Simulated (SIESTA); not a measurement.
Crystal: AgO.

```
Ag O
1.0
     0.00000    2.40800    2.40800
     2.40800    0.00000    2.40800
     2.40800    2.40800    0.00000
Ag O
1 1
Direct
  0.00000 0.00000 0.00000
  0.75000 0.75000 0.75000
```

| Item | Value |
| --- | --- |
| Program | SIESTA 5.4.2 |
| Task | single point |
| Functional | PBE |
| Potentials or basis | PseudoDojo 0.4 standard (PBE files) |
| Basis | DZP (energy shift 0.002 Ry) |
| Grid cutoff | 800 Ry |
| Energy shift | 0.002 Ry |
| k mesh | 10 × 10 × 10 |
| Occupations | fermi-dirac, width 0.05 eV |
| Spin | no spin polarisation |

On this cell: pressure 20.3 GPa; largest force zero by symmetry; band gap on the k mesh none (metal or under the smearing width).

The same run follows on a disturbed copy (atoms moved at random, drawn with an rms of 0.05 Å):

```
CELL_PARAMETERS angstrom
0.00000 2.40800 2.40800
2.40800 0.00000 2.40800
2.40800 2.40800 0.00000
ATOMIC_POSITIONS crystal
Ag 0.01559 0.98792 0.98728
O 0.74826 0.74393 0.74886
```

**Question.** What changes?

**Answer.** The energy (extrapolated to zero smearing) moves by +3.9 meV/atom; pressure 20.5 GPa; largest force 0.346 eV/Å; band gap on the k mesh none (metal or under the smearing width).

Forces in eV/Å, atoms in the order of the input:
```
Ag   0.255 -0.138 -0.184
O   -0.256  0.140  0.185
```

Stress tensor (GPa, compression positive):
```
20.44 -1.93 -1.24
-1.93 20.53  2.82
-1.24  2.82 20.50
```

Caveats: semicore shells carry a single zeta, which can move pressures by several GPa and volumes by a few percent; the basis of atomic orbitals isn't converged, which shifts pressures, moduli and gaps; an odd number of electrons without spin polarisation forces a metal; a magnetic or distorted state may lie lower; so large a pressure means that the cell lies far from this level's equilibrium, or that cutoff or potentials fall short (some runs).

Timing: two timed runs behind this (PBE single point; inputs of 2 atoms) took 33 s of wall time each, on one thread of Arm Neoverse V1. Launch command: `siesta AgO.fdf > AgO.out 2>&1`. The hosts were shared with other jobs.
